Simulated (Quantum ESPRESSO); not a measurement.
## LaBi: equation of state with PBEsol

**Experimental background.**

“Tuning the electronic and the crystalline structure of LaBi by pressure”, 2016, arxiv:1607.03560 reports, for a powder of LaBi: bulk modulus 52 ± 1 GPa.

The system is LaBi.

```
CELL_PARAMETERS angstrom
0.00000 3.28250 3.28250
3.28250 0.00000 3.28250
3.28250 3.28250 0.00000
ATOMIC_POSITIONS crystal
Bi 0.50000 0.50000 0.50000
La 0.00000 0.00000 0.00000
```

- Program: Quantum ESPRESSO 7.5
- Task: equation of state
- Functional: PBEsol
- Potentials or basis: PseudoDojo 0.4.1 SR PBEsol standard
- Cutoff: 1497 eV
- Density cutoff: 5987 eV
- k mesh: 7 × 7 × 7
- Occupations: fermi-dirac, width 0.05 eV
- Spin: no spin polarisation
- Mixing beta: 0.5
- Most SCF iterations: 120
- SCF threshold: 4e-10 Ry

```json
{
  "Equilibrium volume": "35.23 Å³/atom",
  "Bulk modulus": "53 GPa",
  "Pressure derivative of the bulk modulus": "4.3"
}
```

Energy against volume, from the lowest point:
| volume (Å³/atom) | energy (meV/atom) |
| --- | --- |
| 33.246 | 20.38 |
| 33.954 | 8.08 |
| 34.661 | 1.48 |
| 35.368 | 0.00 |
| 36.076 | 3.14 |
| 36.783 | 10.41 |
| 37.490 | 21.40 |

All runs of the series together: 110 s on 2 threads of AMD EPYC 9R45 96-Core Processor (Zen 5), on a shared host.

Measured bulk modulus of LaBi: 52 GPa (powder; “Tuning the electronic and the crystalline structure of LaBi by pressure”, 2016, arxiv:1607.03560). This calculation gives 53 GPa (+1.9 %). The fit is for a static lattice scaled at fixed shape and fixed fractional positions.
